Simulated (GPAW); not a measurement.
# TaRu (P4/mmm) in GPAW: further runs, part 2 of 2

GPAW 26.7.0.

## 3. Band structure, LDA

run.py reads:

```python
from ase import Atoms
from ase.dft.bandgap import bandgap
from ase.io import write
from ase.units import GPa
from gpaw import GPAW, PW

atoms = Atoms(['Ta', 'Ru'],
              cell=[[3.053, 0.0, 0.0],
                    [0.0, 3.053, 0.0],
                    [0.0, 0.0, 3.389]],
              scaled_positions=[[0.5, 0.5, 0.5],
                                [0.0, 0.0, 0.0]],
              pbc=True)

calc = GPAW(mode=PW(600),
            xc='LDA',
            kpts={'size': (7, 7, 6), 'gamma': True},
            occupations={'name': 'fermi-dirac', 'width': 0.05},
            nbands=28,
            convergence={'density': 1e-05, 'energy': 1e-05},
            maxiter=150,
            txt='gpaw.txt')
atoms.calc = calc
energy = atoms.get_potential_energy()
forces = atoms.get_forces()
stress = atoms.get_stress()
calc.write('gs.gpw')
write('result.traj', atoms)
print(f'Energy: {energy:.6f} eV')
print('Forces (eV/A):')
print(forces.round(4))
print('Stress (GPa):', (stress / GPa).round(3))
print('Fermi level:', round(calc.get_fermi_level(), 4), 'eV')
print(f'Gap: {bandgap(calc)[0]:.4f} eV, direct: {bandgap(calc, direct=True)[0]:.4f} eV')

path = atoms.cell.bandpath('GXMGZRAZ,XR,MA', npoints=80, eps=1e-4)
bs_calc = calc.fixed_density(kpts=path, symmetry='off', nbands=40,
                             convergence={'bands': 'CBM+6.0', 'eigenstates': 1e-6}, txt='bands.txt')
bs = bs_calc.band_structure()
bs.write('bs.json')
print(f'Gap on the path: {bandgap(bs_calc)[0]:.4f} eV')
```

Potentials or basis: the program's PAW data sets (release 1.2.1) made for this functional, pw.

The run is started by

```console
OMP_NUM_THREADS=1 python run.py
```

gpaw.txt:

```text
__  _  _
 | _ |_)|_||  |
 |__||  | ||/\| - 26.7.0

Input parameters:
  mode=PW(ecut=600.0),
  convergence={'density': 1e-05, 'energy': 1e-05},
  kpts=MonkhorstPack(size=(7, 7, 6), gamma=True),
  maxiter=150,
  nbands=28,
  occupations=Occupations(name='fermi-dirac', width=0.05),
  xc=XC(name='LDA')

Diagonalizing LCAO Hamiltonian
Converting LCAO to pw mode
   .-------.
  /|       |
 * |       |
 | |  Ta   |
 | .-------.
 |/       /
 Ru------*

Atoms  # Å, Bohr magnetons
|   | symbol |        x |        y |        z |    initial magnetic moments |
|---|--------|----------|----------|----------|-----------------------------|
| 0 |     Ta | 1.526500 | 1.526500 | 1.694500 | ( 0.0000,  0.0000,  0.0000) |
| 1 |     Ru | 0.000000 | 0.000000 | 0.000000 | ( 0.0000,  0.0000,  0.0000) |

Unit cell  # Å
| periodic |        x |        y |        z |  lengths |    angles |
|----------|----------|----------|----------|----------|-----------|
|      yes | 3.053000 | 0.000000 | 0.000000 | 3.053000 | 90.000000 |
|      yes | 0.000000 | 3.053000 | 0.000000 | 3.053000 | 90.000000 |
|      yes | 0.000000 | 0.000000 | 3.389000 | 3.389000 | 90.000000 |

Number of symmetries: 16
Symmetry operations  # r_c * U_cc + t_c -> r_c
|    | kind |            matrix            |
|----|------|------------------------------|
|  0 |  E   |  1, 0, 0,  0, 1, 0,  0, 0, 1 |
|  1 |  σ   |  1, 0, 0,  0, 1, 0,  0, 0,-1 |
|  2 |  σ   |  1, 0, 0,  0,-1, 0,  0, 0, 1 |
|  3 |  C2  |  1, 0, 0,  0,-1, 0,  0, 0,-1 |
|  4 |  σ   |  0, 1, 0,  1, 0, 0,  0, 0, 1 |
|  5 |  C2  |  0, 1, 0,  1, 0, 0,  0, 0,-1 |
|  6 |  C4  |  0, 1, 0, -1, 0, 0,  0, 0, 1 |
|  7 |  S4  |  0, 1, 0, -1, 0, 0,  0, 0,-1 |
|  8 |  C4  |  0,-1, 0,  1, 0, 0,  0, 0, 1 |
|  9 |  S4  |  0,-1, 0,  1, 0, 0,  0, 0,-1 |
| 10 |  σ   |  0,-1, 0, -1, 0, 0,  0, 0, 1 |
| 11 |  C2  |  0,-1, 0, -1, 0, 0,  0, 0,-1 |
| 12 |  σ   | -1, 0, 0,  0, 1, 0,  0, 0, 1 |
| 13 |  C2  | -1, 0, 0,  0, 1, 0,  0, 0,-1 |
| 14 |  C2  | -1, 0, 0,  0,-1, 0,  0, 0, 1 |
| 15 |  i   | -1, 0, 0,  0,-1, 0,  0, 0,-1 |

BZ-sampling:
  Number of BZ points: 294
  Number of IBZ points: 40

  Monkhorst-Pack size: [7, 7, 6]
  Monkhorst-Pack shift: [0.0, 0.0, 0.08333333333333333]

K-points  # in reciprocal-cell coordinates
|     |                                coordinates |     weight |
|-----|--------------------------------------------|------------|
|   0 | (  0.00000000,   0.00000000,   0.00000000) | 0.00340136 |
|   1 | (  0.00000000,   0.00000000,   0.16666667) | 0.00680272 |
|   2 | (  0.00000000,   0.00000000,   0.33333333) | 0.00680272 |
[... 68 lines left out ...]
      lmax: 2
    cutoffs:
      filter: 2.16  # [Å]
      core: 1.30  # [Å]
    projectors
    | kind |    occ | energy [eV] | rcut [Å] |
    |------|--------|-------------|----------|
    |   4s |  2.000 |     -76.385 |    1.281 |
    |   5s |  1.000 |      -4.507 |    1.281 |
    |   4p |  6.000 |     -46.536 |    1.286 |
    |   5p |  0.000 |      -1.033 |    1.286 |
    |   4d |  7.000 |      -5.402 |    1.254 |
    |    d |        |      21.810 |    1.254 |

    Using partial waves for Ru as LCAO basis

Reference energy: -547045.734537  # eV

eigensolver:
  PPCG
  Converge bands: occupied
  niter=2

density mixing:
  MSR1-Mixer
  Pratt-step length: 0.05
  Maximum mixing coefficient: 0.75
  Old densities: 10
  SVD Regularization: 0.005
  Good broyden scale: 1.0
  Trust region scale: 1.0
  Backstep threshold: 4.0
  History deletion threshold: 6.0
  Fourier metric: weight=20.0, sigma=0.015

occupation numbers:
  Fermi-Dirac:
    width: 0.0500  # eV

poisson solver:
  ecut: 4800.0  # eV

xc functional:
  name: None

convergence criteria:
- Maximum integral of absolute [dens]ity change: 1e-05 electrons / valence electron
- Maximum [total energy] change in last 3 cyles: 1e-05 eV / valence electron
- Maximum integral of absolute [eigenst]ate change: 4e-08 eV^2 / valence electron
maximum number of iterations: 150

SCF iterations
|iter     | |      energy | eigst |  dens |
|---------|-|-------------|-------|-------|
|iter:   1| |  -23.761500 | +0.12 |       |
|iter:   2| |  -23.329466 | -2.65 | -1.09 |
|iter:   3| |  -22.624219 | -2.12 | -1.17 |
|iter:   4| |  -22.453616 | -2.36 | -1.48 |
|iter:   5| |  -22.451739 | -4.15 | -2.12 |
|iter:   6| |  -22.451709 | -4.47 | -2.41 |
|iter:   7| |  -22.451719c| -6.67 | -3.70 |
|iter:   8| |  -22.451722c| -7.76c| -4.07 |
|iter:   9| |  -22.451722c| -7.62c| -4.65 |
|iter:  10| |  -22.451722c| -8.72c| -5.69c|

Converged in 10 steps
Energy contributions relative to reference atoms: (reference = -547045.734537)

Energy contributions:
  Kinetic:          -0.216665
  Coulomb:          -4.861729
  Zero:             -0.451038
  External:          0.000000
  Xc:              -16.915461
  Entropy:          -0.013660
  Spinorbit:         0.000000
  ----------------------------
  Free energy:     -22.458552
  Extrapolated:    -22.451722

dipole moment: (-10.706007, -10.706007, -11.884263)  # |e|*Ang

Fermi level: 12.928
Eigenvalues  # (at kpt = [0.000, 0.000, 0.000])
| band index |      eig [eV] | occ [0-2] |
|------------|---------------|-----------|
|          0 |       -59.880 |     2.000 |
|        ... |               |           |
|          6 |       -21.815 |     2.000 |
|          7 |       -21.815 |     2.000 |
|          8 |         4.272 |     2.000 |
|          9 |         7.061 |     2.000 |
|         10 |         7.291 |     2.000 |
|         11 |        10.536 |     2.000 |
[... 8 lines left out ...]
|         20 |        22.262 |     0.000 |
|         21 |        22.262 |     0.000 |
|        ... |               |           |
|         27 |        34.082 |     0.000 |

No gap
No difference between direct/indirect transitions

Forces  # eV/Ang
|        x |        y |       z |
|----------|----------|---------|
| -0.00000 | -0.00000 | 0.00000 |  # Ta   0
| -0.00000 |  0.00000 | 0.00000 |  # Ru   1

Stress tensor  # eV/Ang^3
|        x |        y |        z |
|----------|----------|----------|
| 0.068658 | 0.000000 | 0.000000 |
| 0.000000 | 0.068658 | 0.000000 |
| 0.000000 | 0.000000 | 0.079531 |

# Writing to gs.gpw (mode='')
```

stdout:

```text
Energy: -22.451722 eV
Forces (eV/A):
[[-0. -0.  0.]
 [-0.  0.  0.]]
Stress (GPa): [11.    11.    12.742  0.     0.     0.   ]
Fermi level: 12.9276 eV
Gap: 0.0000 eV, direct: 0.0000 eV
Gap on the path: 0.0000 eV
```

What came out:

| Quantity | Value |
| --- | --- |
| Free energy | -22.4586 eV |
| Pressure | -11.6 GPa |
| Band gap along the path | none (metal or under the smearing width) |

Stress tensor (GPa, compression positive):
```
-11.00   0.00   0.00
  0.00 -11.00   0.00
  0.00   0.00 -12.74
```

Levels at the corners of the path, in eV from the Fermi level:
```tsv
point	band 11	band 12	band 13	band 14	band 15	band 16	band 17	band 18	band 19	band 20
Γ	-5.64	-2.39	-2.39	-1.52	0.38	1.69	4.22	4.36	4.36	6.49
X	-3.62	-2.60	-2.09	-1.98	-1.24	-0.72	0.39	1.60	2.35	5.46
M	-4.56	-4.56	0.20	1.03	1.39	1.39	2.90	4.60	4.60	4.95
Γ	-5.64	-2.39	-2.39	-1.52	0.38	1.69	4.22	4.36	4.36	6.49
Z	-3.91	-2.56	-1.84	-1.84	-0.84	-0.03	0.74	0.74	2.94	2.97
R	-3.47	-3.47	-0.93	0.48	0.60	0.65	1.01	4.14	4.24	4.67
A	-3.41	-3.25	-2.57	-2.57	-0.44	0.24	3.64	5.03	7.47	8.55
Z	-3.91	-2.56	-1.84	-1.84	-0.84	-0.03	0.74	0.74	2.94	2.97
X	-3.62	-2.60	-2.09	-1.98	-1.24	-0.72	0.39	1.60	2.35	5.46
R	-3.47	-3.47	-0.93	0.48	0.60	0.65	1.01	4.14	4.24	4.67
M	-4.56	-4.56	0.20	1.03	1.39	1.39	2.90	4.60	4.60	4.95
A	-3.41	-3.25	-2.57	-2.57	-0.44	0.24	3.64	5.03	7.47	8.55
```

Caveat: spin-orbit coupling is left out, which moves the levels of the heavy elements.

## 4. Equation of state, r2SCAN

run.py reads:

```python
from ase import Atoms
from ase.eos import EquationOfState
from ase.io import Trajectory
from ase.units import GPa
from gpaw import GPAW, PW

atoms = Atoms(['Ta', 'Ru'],
              cell=[[3.053, 0.0, 0.0],
                    [0.0, 3.053, 0.0],
                    [0.0, 0.0, 3.389]],
              scaled_positions=[[0.5, 0.5, 0.5],
                                [0.0, 0.0, 0.0]],
              pbc=True)

traj = Trajectory('eos.traj', 'w')
volumes, energies = [], []
for x in [0.94, 0.96, 0.98, 1.0, 1.02, 1.04, 1.06]:
    a = atoms.copy()
    a.set_cell(atoms.cell * x**(1 / 3), scale_atoms=True)
    calc = GPAW(mode=PW(600),
                xc='MGGA_X_R2SCAN+MGGA_C_R2SCAN',
                kpts={'size': (7, 7, 6), 'gamma': True},
                occupations={'name': 'fermi-dirac', 'width': 0.05},
                nbands=28,
                convergence={'density': 1e-05, 'energy': 1e-05},
                maxiter=150,
                txt=f'eos-{x:.2f}.txt')
    a.calc = calc
    energies.append(a.get_potential_energy(force_consistent=True))
    volumes.append(a.get_volume())
    p = -a.get_stress()[:3].mean() / GPa
    calc.write(f'eos-{x:.2f}.gpw')
    traj.write(a)
    print(f'{x:.2f} {volumes[-1]:10.4f} A^3 {energies[-1]:14.6f} eV {p:9.3f} GPa', flush=True)

v0, e0, B = EquationOfState(volumes, energies, eos='birchmurnaghan').fit()
print(f'V0 = {v0:.4f} A^3, E0 = {e0:.6f} eV, B0 = {B / GPa:.2f} GPa')
```

Potentials or basis: GPAW PAW data sets (gpaw-data 1.2.1), pw.

The run is started by

```console
OMP_NUM_THREADS=1 python run.py
```

Hardware: 1 thread of Arm Neoverse V2, shared host.

It converged, with:

```yaml
Equilibrium_volume: "15.78 Å³/atom (rough: see the caveat)"
Bulk_modulus_at_fixed_shape_and_positions: 265 GPa (rough)
```

Energy against volume, from the lowest point:
```csv
volume (Å³/atom),energy (meV/atom)
14.846,50.81
15.162,21.46
15.478,4.95
15.794,0.00
16.110,5.48
16.426,20.34
16.742,43.64
```

Caveat: the cell was scaled at fixed shape and fractional positions, which overstates the stiffness of a crystal with free parameters, most of all of layers and chains; the PAW data sets were made with another functional, which shifts forces and pressure a little.

## 5. Overview

| task | level | potentials or basis | band path | band points | pressure (GPa) |
| --- | --- | --- | --- | --- | --- |
| band structure | PBEsol | PAW data sets generated in the run's folder for this functional, pw | GXMGZRAZ,XR,MA | 80 | -5.7 |
| band structure | LDA | the program's PAW data sets (release 1.2.1) made for this functional, pw | GXMGZRAZ,XR,MA | 80 | -11.6 |
| equation of state | r2SCAN | GPAW PAW data sets (gpaw-data 1.2.1), pw | - | - | - |

Alike in all rows: no spin polarisation; cell as given; k mesh 7 × 7 × 6; cutoff (eV) 600; smearing fermi-dirac 0.05 eV.

Caveats: spin-orbit coupling is left out, which moves the levels of the heavy elements (some runs); the cell was scaled at fixed shape and fractional positions, which overstates the stiffness of a crystal with free parameters, most of all of layers and chains (some runs); the PAW data sets were made with another functional, which shifts forces and pressure a little (some runs).

Absolute energies hang on the potentials; compare differences alone.
